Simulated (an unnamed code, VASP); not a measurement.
# AlSi23HO48 (Al-H pair in alpha-quartz) in two plane-wave programs, part 2 of 2

Aim: how closely do two programs agree when they are given the same cell, functional and k mesh? Of the first pair: The structure shown is the start of the unnamed-code relaxation below; VASP solves that cell, so the two are compared at the walk's first step.

VASP 6.6.1 and the unnamed code.

So far: The structure; the unnamed code: relaxation, PBE.

## 3. VASP: single point, PBE, start cell, pair 1

Level of this step: PBE; plane waves and PAW (Si, O, Al, H) (VASP).

The same cell, functional, mesh and smearing now go to VASP, with its own data sets.

Lines of VASP's logs that name or quote its potential files are left out.

Input file INCAR:

```
SYSTEM = AlSi23HO48
PREC = Accurate
ENCUT = 520
EDIFF = 1E-06
NELM = 120
ISMEAR = -1
SIGMA = 0.01
LREAL = Auto
ALGO = Normal
GGA = PE
NBANDS = 248
LORBIT = 11
LWAVE = .FALSE.
LCHARG = .FALSE.
ISIF = 2
ISYM = 0
LASPH = .TRUE.
GGA_COMPAT = .FALSE.
EFERMI = MIDGAP
NCORE = 2
```

Input file POSCAR:

```
AlSi23HO48
1.0
    9.8327200529      0.0000000000      0.0000000000
   -4.9163600265      8.5153853541      0.0000000000
    0.0000000000      0.0000000000     10.8168000000
Si O Al H
23 48 1 1
Direct
    0.2348902332      0.0020889248      0.3331048924
    0.9990209571      0.2340124278      0.1657521633
    0.2663553177      0.2686193173      0.0002891798
    0.2345096518      0.9994993767      0.8340805968
    0.9992682345      0.2332896184      0.6683026403
    0.2315601660      0.4992311943      0.3348219436
    0.0010362057      0.7317240196      0.1671544264
    0.2666961635      0.7686751366      0.0008105909
    0.2341926892      0.4990245096      0.8327362066
    0.9992173696      0.7344756273      0.6667351712
    0.2672600932      0.7688868710      0.4990450965
    0.7334980636      0.0022319601      0.3335867354
    0.5014809332      0.2335930692      0.1680989757
    0.7679269661      0.2658039426      0.0007728718
    0.7346398339      0.0009144624      0.8346164300
    0.4992236315      0.2344092389      0.6671430552
    0.7690252078      0.2669596155      0.4998015125
    0.7323015646      0.4980553226      0.3323390467
    0.5021001846      0.7344800898      0.1659629465
    0.7678955899      0.7674160039      0.9982760151
    0.7341562779      0.4989622693      0.8327911212
    0.4999899079      0.7342921947      0.6652808594
    0.7661793174      0.7650974946      0.5010239627
    0.2063610594      0.1370441796      0.3911202019
    0.3643062215      0.0672267873      0.2236596775
    0.4323884632      0.2970546716      0.0567372051
    0.1361102923      0.2041165406      0.1086863028
    0.0673148752      0.3611046209      0.2757758302
    0.2939141456      0.4333705225      0.4436086458
    0.2074024420      0.1380509456      0.8899884439
    0.3648194241      0.0693267510      0.7240213372
    0.4323207705      0.2960851324      0.5547909733
    0.1378127728      0.2073663054      0.6100435434
    0.0663908040      0.3607506733      0.7763532653
    0.2949132032      0.4340027898      0.9431990053
    0.2049136357      0.6376669727      0.3879515199
    0.3620154381      0.5657399871      0.2235422676
    0.4302814493      0.7926687659      0.0564266696
    0.1372273706      0.7070630100      0.1096739331
    0.0693589202      0.8651792836      0.2766408735
    0.2969221835      0.9337075974      0.4443502700
    0.2072647216      0.6383100440      0.8904039087
    0.3620624630      0.5658240702      0.7237306782
    0.4310857498      0.7928167334      0.5555243695
    0.1369176181      0.7043094059      0.6085664892
    0.0701918284      0.8633669170      0.7772200651
    0.2941857126      0.9321135415      0.9453449264
    0.7057291467      0.1390081542      0.3886410953
    0.8628514645      0.0698067058      0.2238150839
    0.9304460253      0.2950036781      0.0574764256
    0.6376319223      0.2059084736      0.1120318394
    0.5663408213      0.3632520281      0.2777332483
    0.7928592347      0.4315196374      0.4428558354
    0.7073519321      0.1376787956      0.8897266289
    0.8631403576      0.0662830837      0.7238246986
    0.9312722576      0.2956263158      0.5578081318
    0.6389651013      0.2050116263      0.6109791251
    0.5660959956      0.3619739885      0.7758618076
    0.7937401230      0.4331874421      0.9434012832
    0.7057541142      0.6371556629      0.3879450484
    0.8650606924      0.5686385053      0.2236051328
    0.9317301641      0.7958582869      0.0579052955
    0.6357584274      0.7057973010      0.1094630575
    0.5670343040      0.8607373237      0.2777095814
    0.7944738478      0.9335477691      0.4427401819
    0.7058815765      0.6391730701      0.8888338510
    0.8645642722      0.5702331484      0.7231600843
    0.9308622282      0.7954412770      0.5551196287
    0.6374075719      0.7038624502      0.6089599512
    0.5671082652      0.8637847489      0.7757536425
    0.7964438364      0.9319936409      0.9448260114
    0.2693922675      0.2681159930      0.5000880112
    0.1687234543      0.0516049458      0.3265277161
```

Input file KPOINTS:

```
Points of the shifted mesh
1
Reciprocal
 0.2500000000  0.2500000000  0.2500000000 1
```

PAW data sets: Si, O, Al and H (PBE family, release 64).

Started as:

```
> mpirun -np 8 vasp_std
```

Numbers of over 12 decimals in the logs are rounded to 6 here.

What it wrote:

```text
[banner, memory and clock lines left out]
running    8 mpi-ranks, on    1 nodes
[...]
LDA part: xc-table for (Slater+PW92), standard interpolation
|                                                                             |
|           W    W    AA    RRRRR   N    N  II  N    N   GGGG   !!!           |
|           W    W   A  A   R    R  NN   N  II  NN   N  G    G  !!!           |
|           W    W  A    A  R    R  N N  N  II  N N  N  G       !!!           |
|           W WW W  AAAAAA  RRRRR   N  N N  II  N  N N  G  GGG   !            |
|           WW  WW  A    A  R   R   N   NN  II  N   NN  G    G                |
|           W    W  A    A  R    R  N    N  II  N    N   GGGG   !!!           |
|                                                                             |
|     The distance between some ions is very small. Please check the          |
|     nearest-neighbor list in the OUTCAR file.                               |
|     I HOPE YOU KNOW WHAT YOU ARE DOING!                                     |
|                                                                             |

 POSCAR, INCAR and KPOINTS ok, starting setup
[...]
entering main loop
       N       E                     dE             d eps       ncg     rms          rms(c)
DAV:   1     0.246629979010E+04    0.24663E+04   -0.20252E+05   496   0.144E+03
DAV:   2    -0.429840481062E+03   -0.28961E+04   -0.28250E+04   592   0.337E+02
DAV:   3    -0.630931245590E+03   -0.20109E+03   -0.19997E+03   600   0.936E+01
DAV:   4    -0.634208728235E+03   -0.32775E+01   -0.32651E+01   600   0.127E+01
[...]
DAV:  17    -0.558845567212E+03    0.31077E-05   -0.49367E-05   608   0.203E-02    0.103E-02
DAV:  18    -0.558845567345E+03   -0.13372E-06   -0.12633E-05   600   0.106E-02    0.783E-03
DAV:  19    -0.558845567010E+03    0.33584E-06   -0.16702E-06   424   0.464E-03
   1 F= -.55884557E+03 E0= -.55884557E+03  d E =0.000000E+00
```

From OUTCAR (step 3):

```text
  Total       48.3177130     25.6363899     27.2519415    -11.8787198      0.3863791      3.7144684
  in kB       85.4752091     45.3513971     48.2093471    -21.0137442      0.6835141      6.5709849
  external PRESSURE =      59.6786511 kB  Pullay stress =       0.0000000 kB

 POSITION                                       TOTAL-FORCE (eV/Angst)
 -----------------------------------------------------------------------------------
      2.29934      0.01779      3.60313        30.197374    -14.669079      2.707593
      8.67260      1.99271      1.79291         0.471517     -0.150960      0.267353
      1.29837      2.28740      0.00313         0.618721      0.129889     -0.790959
     -2.60803      8.51112      9.02208        -0.245621      0.828764     -0.466175
      8.67859      1.98655      7.22890         1.889933     -0.863871     -1.523402
     -0.17753      4.25115      3.62170         1.172150     -0.146437      0.321498
     -3.58723      6.23091      1.80808        -0.937196     -0.287116     -1.360478
     -1.15674      6.54557      0.00877         0.941175     -0.662064     -0.716622
     -0.15063      4.24939      9.00754        -1.243679      0.136584     -0.354604
      6.21408      6.25434      7.21194         0.835268      0.051332     -0.367829
     -1.15223      6.54737      5.39807         0.635790     -1.475488      0.175941
      7.20131      0.01901      3.60834        -0.432331     -0.818336     -0.059871
      3.78249      1.98914      1.81829        -0.467669      0.862775     -1.046777
      6.24402      2.26342      0.00836        -1.093184      0.640140     -0.617479
[...]
-----------------------------------------------------------------------------------
    total drift:                               -0.018959      0.020306      0.000502

  FREE ENERGIE OF THE ION-ELECTRON SYSTEM (eV)
  ---------------------------------------------------
  free  energy   TOTEN  =      -558.8455670096 eV

  energy  without entropy=     -558.8455670096  energy(sigma->0) =     -558.84556701

[... 3 further parts left out ...]
[key lines of the parts left out:]
E-fermi :   3.5557
```

The run ends at a pressure of 5.97 GPa, with forces up to 34 eV/Å.

## 4. Side by side

Known differences besides the potentials themselves: the cutoff is 420 eV in the unnamed code and 520 eV in VASP (PREC = Accurate, projectors in real space). Total energies have different zeros and are not compared.

Forces on 7 of the 73 atoms, those with the largest forces and the largest differences (eV/Å; atoms numbered as in POSCAR):

| atom | unnamed code x, y, z | VASP x, y, z |
| --- | --- | --- |
| Si1 | 31.043, -15.080, 2.751 | 30.197, -14.669, 2.708 |
| O24 | 0.229, -4.509, -4.828 | 0.230, -4.337, -4.661 |
| O29 | -1.302, 2.244, -1.821 | -1.306, 2.281, -1.821 |
| O32 | 4.719, -0.232, 2.074 | 4.795, -0.224, 2.089 |
| O33 | -2.850, -1.255, 2.372 | -2.867, -1.279, 2.403 |
| Al72 | -1.574, 3.033, 2.806 | -1.593, 3.017, 2.762 |
| H73 | -29.673, 13.609, -2.315 | -28.873, 13.054, -2.413 |

The forces differ by 94 meV/Å r.m.s., which is 2.9 % of the r.m.s. force of 3.266 eV/Å (both taken over all components).

## 5. The unnamed code: relaxation, PBE

This run makes the geometry at which the two programs are then compared.

The structure compared here is the end of the unnamed-code relaxation.

This is the run of step 2 again, met here at its other cell.

## 6. VASP: single point, PBE, relaxed atoms in a fixed cell, pair 2

The same cell, functional, mesh and smearing now go to VASP, with its own data sets.

INCAR is that of step 3.

Input file POSCAR:

```
AlSi23HO48
1.0
    9.8327200500      0.0000000000      0.0000000000
   -4.9163600300      8.5153853500      0.0000000000
    0.0000000000      0.0000000000     10.8168000000
Si O Al H
23 48 1 1
Direct
    0.2257308362      0.9886195604      0.3306619489
    0.0013429545      0.2388803961      0.1630526797
    0.2694092551      0.2715705429      0.9964040388
    0.2382755675      0.0036106320      0.8326865229
    0.0043669934      0.2357884687      0.6711643717
    0.2343911162      0.5042210529      0.3299677473
    0.9963722442      0.7222607833      0.1612897078
    0.2731340072      0.7727237438      0.9988181989
    0.2370295342      0.5046561295      0.8292242919
    0.0049107740      0.7328090255      0.6686375231
    0.2676827220      0.7663363488      0.4982354213
    0.7398331941      0.9996710494      0.3313233247
    0.4988874437      0.2376536281      0.1669893497
    0.7615955523      0.2655073081      0.0009405136
    0.7300251627      0.9995904581      0.8343904015
    0.5075841408      0.2285848369      0.6626752687
    0.7734100831      0.2635323769      0.5028878169
    0.7349885084      0.4956257704      0.3340963980
    0.5015732394      0.7343217045      0.1646591899
    0.7650773943      0.7642381762      0.9963606463
    0.7313054523      0.4983449639      0.8304795308
    0.5016817990      0.7352504625      0.6631004012
    0.7751982771      0.7683563179      0.4981915109
    0.1702526967      0.1119547473      0.3929999969
    0.3566967090      0.0766387627      0.2260506090
    0.4333338031      0.2992115194      0.0554289397
    0.1384875905      0.2114248468      0.1061504428
    0.0672610232      0.3655027667      0.2750776321
    0.3037610899      0.4440786845      0.4360391117
    0.2087197582      0.1402789904      0.8876508162
    0.3697909345      0.0660388229      0.7241633140
    0.4480591309      0.2814601175      0.5440943310
    0.1402854562      0.2041815657      0.6251189127
    0.0665784023      0.3706917058      0.7790893606
    0.3000656319      0.4367703105      0.9388731970
    0.2051514881      0.6428541307      0.3839852238
    0.3567751567      0.5707838769      0.2136588781
    0.4391190852      0.8081841032      0.0591156045
    0.1370128801      0.7005613597      0.1051055272
    0.0639119419      0.8517277136      0.2731453019
    0.2929222673      0.9321581222      0.4432364026
    0.2194631452      0.6482453741      0.8853752291
    0.3644250390      0.5675895690      0.7161518446
    0.4347334006      0.7987957725      0.5530910317
    0.1400770485      0.7034657740      0.6100599358
    0.0734891658      0.8632517102      0.7779888154
    0.2965639443      0.9379004689      0.9475686213
    0.7076306309      0.1299407199      0.3943405936
    0.8658395540      0.0715788781      0.2188193400
    0.9293758038      0.2978039081      0.0543151452
    0.6339234957      0.2048338074      0.1136216181
    0.5666807594      0.3655571602      0.2778014976
    0.7955431604      0.4250524907      0.4428895703
    0.6964571708      0.1312222442      0.8944928138
    0.8597083936      0.0732221535      0.7254849876
    0.9418007311      0.2955222661      0.5539899431
    0.6511832084      0.2016018438      0.6184662929
    0.5688227699      0.3623026498      0.7714918151
    0.7883400291      0.4295593853      0.9437137801
    0.7142393869      0.6374412635      0.3896094345
    0.8618725033      0.5585264391      0.2207680557
    0.9279422118      0.7869255362      0.0537854104
    0.6346601041      0.7019641234      0.1062178888
    0.5751209737      0.8572789793      0.2801345768
    0.8203224158      0.9374763626      0.4342210799
    0.7032647999      0.6366096299      0.8845042984
    0.8664467350      0.5682563943      0.7238321027
    0.9383665167      0.7961583926      0.5577134462
    0.6427131810      0.7147352759      0.6048240781
    0.5668340963      0.8604765248      0.7765548532
    0.7948866702      0.9309223321      0.9426048993
    0.2772352272      0.2785147824      0.5086307586
    0.0555721220      0.0568252773      0.4083954926
```

KPOINTS is that of step 3.

Started as:

```
> mpirun -np 8 vasp_std
```

What it wrote:

```text
[banner, memory and clock lines left out]
running    8 mpi-ranks, on    1 nodes
[...]
LDA part: xc-table for (Slater+PW92), standard interpolation
 POSCAR, INCAR and KPOINTS ok, starting setup
[...]
entering main loop
       N       E                     dE             d eps       ncg     rms          rms(c)
DAV:   1     0.244304614208E+04    0.24430E+04   -0.20228E+05   496   0.144E+03
DAV:   2    -0.448248775348E+03   -0.28913E+04   -0.28242E+04   584   0.336E+02
DAV:   3    -0.641888248553E+03   -0.19364E+03   -0.19264E+03   600   0.920E+01
DAV:   4    -0.645006103353E+03   -0.31179E+01   -0.31073E+01   616   0.124E+01
[...]
DAV:  16    -0.570347214752E+03    0.60343E-05   -0.22161E-05   608   0.206E-02    0.582E-03
DAV:  17    -0.570347213544E+03    0.12078E-05   -0.10212E-05   616   0.125E-02    0.678E-03
DAV:  18    -0.570347213663E+03   -0.11817E-06   -0.49493E-06   568   0.597E-03
   1 F= -.57034721E+03 E0= -.57034721E+03  d E =0.000000E+00
```

Parts of OUTCAR (step 6):

```text
  Total       16.0218010     15.5682123     16.7759689     -1.7006139     -0.3439354      1.1085883
  in kB       28.3429555     27.5405461     29.6770968     -3.0084273     -0.6084302      1.9611197
  external PRESSURE =      28.5201995 kB  Pullay stress =       0.0000000 kB

 POSITION                                       TOTAL-FORCE (eV/Angst)
 -----------------------------------------------------------------------------------
     -2.64086      8.41848      3.57670        -0.004756      0.040382      0.005952
     -1.16122      2.03416      1.76371         0.008432     -0.014395     -0.005378
      1.31389      2.31253     10.77790         0.010948      0.013860     -0.001204
      2.32515      0.03075      9.00700        -0.021167      0.000094      0.001954
     -1.11628      2.00783      7.25985        -0.025979     -0.012454      0.009939
     -0.17423      4.29364      3.56920        -0.036144      0.008795     -0.022214
      6.24616      6.15033      1.74464         0.004119     -0.009038      0.008255
     -1.11334      6.58004     10.80402         0.004170      0.007695      0.001211
     -0.15043      4.29734      8.96955        -0.009677      0.011916     -0.003321
     -3.55447      6.24015      7.23252         0.008066     -0.012525     -0.001965
     -1.13554      6.52565      5.38931         0.005482      0.025604      0.011658
      2.35983      8.51258      3.58386        -0.020213     -0.004642     -0.000074
      3.73703      2.02371      1.80629        -0.002825     -0.025636      0.016111
      6.18323      2.26090      0.01017        -0.002217      0.014741      0.000395
[...]
-----------------------------------------------------------------------------------
    total drift:                                0.010875     -0.016456      0.020542

  FREE ENERGIE OF THE ION-ELECTRON SYSTEM (eV)
  ---------------------------------------------------
  free  energy   TOTEN  =      -570.3472136626 eV

  energy  without entropy=     -570.3472136626  energy(sigma->0) =     -570.34721366

[... 1 part as in an earlier step ...]

[... 2 further parts left out ...]
[key lines of the parts left out:]
E-fermi :   4.5195
```

The run ends at a pressure of 2.85 GPa, with forces up to 0.077 eV/Å.

## 7. Differences

Both answers:

| quantity | unnamed code | VASP | difference |
| --- | --- | --- | --- |
| gap on the k mesh (eV) | 6.342 | 6.338 | +0.004 |

The largest component of a force difference here is 75 meV/Å. A gap on the mesh is an upper bound, since the band edges may lie between its points.

## 8. Results

- r.m.s. force difference (single point, PBE, start cell, pair 1): 2.9 % of the r.m.s. force
- r.m.s. force difference (single point, PBE, relaxed atoms in a fixed cell, pair 2): 13 meV/Å

What this shows: The r.m.s. force difference is 13 meV/Å (single point, PBE, relaxed atoms in a fixed cell, pair 2), beyond the 12 meV/Å picked in this series as the mark of a large difference. What causes the difference of the single point, PBE, relaxed atoms in a fixed cell, pair 2 pair stays open here. How closely two codes agree says nothing of how well the functional describes the real material.

[Lines on the potential files, build, host, timing and source positions are cut from VASP's logs without a mark.]

[Logs are printed without paths, hosts, clocks, repeated set-up lines and the standing remarks that a program may print on its own settings, such as how far it seeks lower states.]

[Hosts, paths, dates, database ids (printed as entryN), source tags and the programs' standing remarks are cut or masked in the printed files.]

[VASP runs that did not converge can be left out without a line of their own.]
